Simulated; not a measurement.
# PbS: the effect of functional

The system is PbS.

```xyz
2
Lattice="2.1267 1.2278 3.4748 -2.1267 1.2278 3.4748 0.0000 -2.4556 3.4748" Properties=species:S:1:pos:R:3 pbc="T T T"
Pb    0.0000    0.0000   10.2217
S     0.0000    0.0000    4.9519
```

The cell is a database's computed one.

The cell isn't the ideal one: volume scaled by 1.02.

Alike in all runs:

- Program: an electronic-structure code
- Task: single point
- Potentials or basis: all-electron LAPW, scalar-relativistic
- Basis error allowed: 0.001 eV/atom
- k mesh: 8 × 8 × 8
- Occupations: fermi-dirac, width 0.05 eV
- Spin: no spin polarisation

| functional | cutoff | gap on the mesh (eV) | pressure (GPa) |
| --- | --- | --- | --- |
| LDA | 177 eV (chosen from the basis error) | 0.39 | -4.6 |
| PBEsol | 177 eV (chosen from the basis error) | 0.41 | -3.0 |
| r2SCAN | 176 eV (chosen from the basis error) | ? | ? |

Question: What does the run with functional r2SCAN give?

Answer: gap on the mesh 0.78 eV; pressure -1.1 GPa.

Caveats: spin-orbit coupling is left out, which as a rule narrows the gap of such compounds by several tenths of an eV.

A k mesh can miss the band edges.

Wall time of the runs with 2 atoms in the input: LDA single point, 14 s; PBEsol single point, 16 s; r2SCAN single point, 19 s. They ran on one thread of Intel Xeon Platinum 8488C (Sapphire Rapids). This isn't a like-for-like benchmark. The hosts were shared with other jobs. The program was a development build.
